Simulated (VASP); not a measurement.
BiO:

```xyz
2
Lattice="1.9999 1.1546 3.1223 -1.9999 1.1546 3.1223 0.0000 -2.3093 3.1223" Properties=species:S:1:pos:R:3 pbc="T T T"
Bi    0.0000    0.0000    0.0681
O     0.0000    0.0000    2.5078
```

The cell comes from a database or a generator and needn't be the stable form of this composition.

| Property | Result |
| --- | --- |
| Program | VASP 6.6.1 |
| Task | relaxation of cell and atoms |
| Functional | LDA |
| Potentials or basis | VASP PAW LDA potentials, release 64 (Bi_d, O) |
| Cutoff | 600 eV |
| k mesh | 8 × 8 × 8 |
| Occupations | fermi-dirac, width 0.05 eV |
| Spin | no spin polarisation |

At the start: pressure -4.9 GPa; volume 21.63 Å³/atom.

Question: Where does the relaxation end?

Answer: Over 21 steps the energy falls by 20.5 meV/atom and the volume is 20.34 Å³/atom (-6.0 %); space group R3m (No. 160, to 0.05 Å).

The path:
```csv
step,energy change (eV),largest force (eV/Å),pressure (GPa),volume (Å³)
1,0.0000,0.0433,-4.92,43.26
2,-0.0227,0.0052,3.90,39.23
3,-0.0407,0.0151,-0.03,40.76
4,-0.0407,0.0143,0.08,40.71
5,-0.0408,0.0065,-0.05,40.77
6,-0.0408,0.0021,-0.11,40.80
7,-0.0408,0.0067,0.00,40.74
8,-0.0408,0.0080,0.01,40.73
9,-0.0408,0.0109,0.06,40.71
10,-0.0408,0.0086,0.03,40.73
11,-0.0408,0.0081,0.03,40.73
12,-0.0409,0.0090,0.01,40.74
13,-0.0409,0.0120,-0.04,40.75
14,-0.0409,0.0117,-0.04,40.75
15,-0.0409,0.0104,-0.01,40.72
16,-0.0409,0.0077,0.05,40.68
17,-0.0409,0.0025,0.22,40.59
18,-0.0409,0.0065,0.11,40.66
19,-0.0409,0.0056,0.11,40.66
20,-0.0410,0.0033,0.08,40.66
21,-0.0410,0.0013,0.03,40.68
```

Final structure:
```xyz
2
Lattice="1.9687 1.1366 3.0297 -1.9687 1.1366 3.0297 0.0000 -2.2732 3.0297" Properties=species:S:1:pos:R:3 pbc="T T T"
Bi    0.0000    0.0000    0.0582
O     0.0000    0.0000    2.4413
```

Caveat: an odd number of electrons without spin polarisation forces a metal; a magnetic or distorted state may lie lower.

Time and hardware: the LDA cell relaxation behind this (2 atoms in its input) took 3.9 min (wall time) on one MPI rank of AMD EPYC 9R45 (Zen 5). The command was `mpirun -np 1 vasp_std > vasp.out`. The host was shared with other jobs.
